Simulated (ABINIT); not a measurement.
Wanted: the native input for an ABINIT 10.8.3 (patched build) run.

| Property | Result |
| --- | --- |
| Task | band structure |
| Functional | PBEsol |
| Potentials or basis | JTH PAW PBE v2.0 |
| Cutoff | 626 eV |
| k mesh | 8 × 8 × 8 |
| Occupations | fermi-dirac, width 0.05 eV |
| Spin | no spin polarisation |
| Fine-grid cutoff | 1224.51 eV |

SiO2:

```xyz
6
Lattice="-2.4773 2.4773 3.6557 2.4773 -2.4773 3.6557 2.4773 2.4773 -3.6557" Properties=species:S:1:pos:R:3 pbc="T T T"
Si    0.0000    2.4773    1.8278
Si    0.0000    0.0000    0.0000
O    -0.4795    3.7159    0.9139
O    -1.2386    1.9978    2.7418
O     1.2386    2.9568    2.7418
O     0.4795    1.2386    0.9139
```

The cell comes from a database or a generator and needn't be the stable form of this composition.

The input as run:

run.abi

```
ndtset 2

pp_dirpath "./"
pseudos "Si.GGA_PBE-JTH.xml, O.GGA_PBE-JTH.xml"

acell 3*1.0
rprim
    -4.6814005057     4.6814005057     6.9082174494
     4.6814005057    -4.6814005057     6.9082174494
     4.6814005057     4.6814005057    -6.9082174494
ntypat 2
znucl 14 8
natom 6
typat 1 1 2 2 2 2
xred
     0.7500000000     0.2500000000     0.5000000000
     0.0000000000     0.0000000000     0.0000000000
     0.8750000000     0.0282138700     0.6532138700
     0.7782138700     0.1250000000     0.1532138700
     0.9717861300     0.6250000000     0.8467861300
     0.3750000000     0.2217861300     0.3467861300

ecut 23.0
pawecutdg 45.0
pawxcdev 0
pawovlp 30

ixc -116133

occopt 3
tsmear 0.00183747

nstep 100

iomode 3
prtwf 0
prteig 0
prtebands 0
enunit 1
prtden1 1

kptopt1 1
ngkpt1 8 8 8
nshiftk1 1
shiftk1 0.0 0.0 0.0
nband1 20
tolvrs1 1.0e-9

iscf2 -2
getden2 1
nband2 26
nbdbuf2 4
tolwfr2 1.0e-11
kptopt2 -10
ndivsm2 8
prteig2 1
prtvol2 -3
kptbounds2
     0.0000000000     0.0000000000     0.0000000000
     0.0000000000     0.0000000000     0.5000000000
    -0.2296093669     0.2296093669     0.5000000000
    -0.3648046834     0.3648046834     0.3648046834
     0.0000000000     0.0000000000     0.0000000000
     0.5000000000     0.5000000000    -0.5000000000
     0.3648046834     0.6351953166    -0.3648046834
     0.0000000000     0.5000000000     0.0000000000
     0.2500000000     0.2500000000     0.2500000000
     0.5000000000     0.5000000000    -0.2296093669
     0.5000000000     0.5000000000    -0.5000000000
```

Potentials or basis: JTH PAW PBE v2.0.

Command:

```bash
$ abinit run.abi > log 2>&1
```

It gave:

The pressure is 0.7 GPa and the largest force is 0.027 eV/Å. The band gap on the k mesh is 5.88 eV, direct and the band gap along the path is 5.88 eV, direct.

Caveat: the PAW data sets were made with another functional, which shifts forces and pressure a little; the atomic spheres overlap.

It took 14 min on 1 thread of Arm Neoverse V1, on a shared host, peak memory 0.32 GiB.
